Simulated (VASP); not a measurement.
Wanted: the native input for a VASP 6.6.1 run.

* Task: band structure
* Functional: LAK
* Potentials or basis: VASP PAW PBE potentials, release 64 (Ta_pv, Se)
* Cutoff: 520 eV
* k mesh: 9 × 9 × 4
* Occupations: fermi-dirac, width 0.05 eV
* Spin: no spin polarisation
* Further INCAR settings: ALGO = Normal; EDIFF = 1e-07; NBANDS = 18

The structure of TaSe2 lies in POSCAR:

```
TaSe2
1.0
    3.5098476785      0.0000000000      0.0000000000
   -1.7549238393      3.0396172530      0.0000000000
    0.0000000000      0.0000000000      6.5995988500
Ta Se
1 2
Direct
    0.0000000000      0.0000000000      0.0000000000
    0.3333333333      0.6666666667      0.2466072700
    0.6666666667      0.3333333333      0.7533927300
```

The cell is a database's computed one.

The input as run:

INCAR

```
  PREC = Accurate
  ENCUT = 520
  EDIFF = 1E-7
  ISMEAR = -1
  SIGMA = 0.05
  LREAL = False
  LASPH = True
  NELM = 80
  ALGO = Normal
  ISIF = 2
  LWAVE = False
  LCHARG = False
  LMAXMIX = 4
  METAGGA = LAK
  LMIXTAU = True
  NBANDS = 18
```

KPOINTS

```
Automatic mesh
0
Gamma
  9 9 4
```

KPOINTS_OPT

```
path GMKGALHA,LM,KH
20
line-mode
reciprocal
 0.0000000000  0.0000000000  0.0000000000  G
 0.5000000000  0.0000000000  0.0000000000  M

 0.5000000000  0.0000000000  0.0000000000  M
 0.3333333333  0.3333333333  0.0000000000  K

 0.3333333333  0.3333333333  0.0000000000  K
 0.0000000000  0.0000000000  0.0000000000  G

 0.0000000000  0.0000000000  0.0000000000  G
 0.0000000000  0.0000000000  0.5000000000  A

 0.0000000000  0.0000000000  0.5000000000  A
 0.5000000000  0.0000000000  0.5000000000  L

 0.5000000000  0.0000000000  0.5000000000  L
 0.3333333333  0.3333333333  0.5000000000  H

 0.3333333333  0.3333333333  0.5000000000  H
 0.0000000000  0.0000000000  0.5000000000  A

 0.5000000000  0.0000000000  0.5000000000  L
 0.5000000000  0.0000000000  0.0000000000  M

 0.3333333333  0.3333333333  0.0000000000  K
 0.3333333333  0.3333333333  0.5000000000  H
```

Potentials or basis: VASP PAW PBE potentials, release 64 (Ta_pv, Se).

Launch:

```bash
$ cat potpaw_PBE.64/Ta_pv/POTCAR potpaw_PBE.64/Se/POTCAR > POTCAR
$ mpirun -np 1 vasp_std > vasp.out
```

Results of the run:

```
Pressure                : 3.0 GPa
Largest force           : 0.365 eV/Å
Band gap along the path : none (metal or under the smearing width)
```

Caveat: the PAW data sets were made with another functional, which shifts forces and pressure a little; spin-orbit coupling is left out, which moves the levels of the heavy elements.

Run time: 9.9 min on 1 thread of Intel(R) Xeon(R) Platinum 8375C CPU @ 2.90GHz (Ice Lake) (shared host), peak memory 0.25 GiB.
